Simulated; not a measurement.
Set up this calculation, as the native input.

```yaml
Task: relaxation of cell and atoms
Functional: r2SCAN
Potentials_or_basis: built-in PAW
Cutoff: "500 eV (not typed: the program's choice for these potentials)"
k_mesh: 9 × 9 × 9
Occupations: fermi-dirac, width 0.05 eV
Spin: no spin polarisation
```

The system is LaP2Ru2.

```
La Ru P
1.0
    -2.01271    2.01271    5.47562
     2.01271   -2.01271    5.47562
     2.01271    2.01271   -5.47562
La Ru P
1 2 2
Cartesian
  0.0000 0.0000 0.0000
  2.0127 0.0000 2.7378
  0.0000 2.0127 2.7378
  0.0000 0.0000 3.8867
  0.0000 0.0000 7.0645
```

The cell is a database's computed one.

These files were run (other wordings do the same):

input.yaml

```yaml
crystal:
  lattice:
    - [-2.0127148974, 2.0127148974, 5.4756243684]
    - [2.0127148974, -2.0127148974, 5.4756243684]
    - [2.0127148974, 2.0127148974, -5.4756243684]
  atoms:
    - { symbol: La, position: [0.0, 0.0, 0.0] }
    - { symbol: Ru, position: [0.25, 0.75, 0.5] }
    - { symbol: Ru, position: [0.75, 0.25, 0.5] }
    - { symbol: P, position: [0.35491024, 0.35491024, 0.0] }
    - { symbol: P, position: [0.64508976, 0.64508976, 0.0] }
hamiltonian:
  xc: r2scan
  pseudopotentials: { kind: paw }
kpoints:
  mp_grid: { grid: [9, 9, 9] }
scf:
  occupations: { method: fermi_dirac, width: 0.05 }
output:
  forces: true
  stress: true
  eigenvalues: true
relax:
  f_tol: 0.01
  max_steps: 40
  cell: { stress_tol: 0.05 }
```

Potentials or basis: built-in PAW.

Run with:

```bash
$ dft run input.yaml --threads 2 --pin off --max-ram 5632MiB --backend cpu --events-out ev --progress --plain --runs-dir out
```

It gave:

- Relaxed volume: 17.79 Å³/atom
- Relaxed cell: a = 6.185 Å, b = 6.185 Å, c = 6.185 Å, α = 142.03°, β = 142.03°, γ = 54.78°
- Space group after relaxing (to 0.05 Å): I4/mmm (No. 139)
- Energy gained by relaxing: 0.1 meV/atom
- Ionic steps: 4
- Pressure after relaxing: 0.0 GPa
- Band gap on the k mesh: none (metal or under the smearing width)

Caveat: the magnetic or orbital state may not be the lowest; the plane-wave basis is chosen anew once the cell has moved, so the energies of steps on either side of that aren't comparable; the PAW data sets come from PBE, with cores solved anew for the run's functional, which leaves a small shift of forces and pressure.

Wall time 62 s on 2 threads of Arm Neoverse V1, with other jobs on the host, peak memory 0.73 GiB.
